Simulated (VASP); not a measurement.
Wanted: the native input for a VASP 6.6.1 run.

* Task: single point
* Functional: PBE
* Potentials or basis: VASP PAW PBE potentials, release 64 (Nb_sv, Al)
* Cutoff: 520 eV
* k mesh: 10 × 10 × 10
* Occupations: fermi-dirac, width 0.05 eV
* Spin: no spin polarisation
* Further INCAR settings: ALGO = Normal; EDIFF = 1e-07; NBANDS = 19

The structure of NbAl3 lies in POSCAR:

```
NbAl3
1.0
   -1.9169829227      1.9169829227      4.2924503537
    1.9169829227     -1.9169829227      4.2924503537
    1.9169829227      1.9169829227     -4.2924503537
Nb Al
1 3
Direct
    0.0125240000     -0.0065120000      0.0016210000
    0.2667560000      0.7785990000      0.5404910000
    0.7476730000      0.2534980000      0.5066820000
    0.5226000000      0.5050940000      0.0198870000
```

The cell comes from a database or a generator and needn't be the stable form of this composition.

The cell isn't the ideal one: atoms moved at random, drawn with an rms of 0.05 Å.

One way to write it, as run:

INCAR

```
PREC = Accurate ; ENCUT = 520
EDIFF = 1E-7 ; ISMEAR = -1
SIGMA = 0.05 ; LREAL = F
LASPH = T ; NELM = 60
ALGO = Normal ; ISIF = 2
LWAVE = F ; LCHARG = F
GGA = PE ; NBANDS = 19
```

KPOINTS

```
regular mesh
0
Gamma
  10 10 10
```

Potentials or basis: VASP PAW PBE potentials, release 64 (Nb_sv, Al).

Launch:

```bash
$ cat potpaw_PBE.64/Nb_sv/POTCAR potpaw_PBE.64/Al/POTCAR > POTCAR
$ mpirun -np 1 vasp_std > vasp.out
```

It gave:

* Pressure: 2.3 GPa
* Largest force: 0.805 eV/Å
* Band gap on the k mesh: none (metal or under the smearing width)

It took 13 min on 1 thread of Intel(R) Xeon(R) Platinum 8488C (Sapphire Rapids), with other jobs on the host, peak memory 0.67 GiB.
